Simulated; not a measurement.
Crystal: HfN.

```
Hf N
1.0
     0.00000    2.25600    2.25600
     2.25600    0.00000    2.25600
     2.25600    2.25600    0.00000
Hf N
1 1
Direct
  0.00000 0.00000 0.00000
  0.50000 0.50000 0.50000
```

Base run:

```yaml
Program: an electronic-structure code
Functional: r2SCAN
Potentials_or_basis: all-electron LAPW, scalar-relativistic
Cutoff: 344 eV
Density_cutoff: 1374 eV
Basis_error_allowed: 0.001 eV/atom
k_mesh: 10 × 10 × 10
Occupations: fermi-dirac, width 0.05 eV
Spin: no spin polarisation
```

Its results: pressure 2.6 GPa.

The run is repeated on the same cell with these changes: functional from r2SCAN to revPBE. What comes out?

Pressure 10.0 GPa.

Not every run made on this cell is shown here.

Cost: of two timed runs behind this, the shorter took 17 s of wall time and the longer 18 s, on one thread of AMD EPYC 7R13 (Zen 3) or Arm Neoverse V1. Shared hosts; development build.
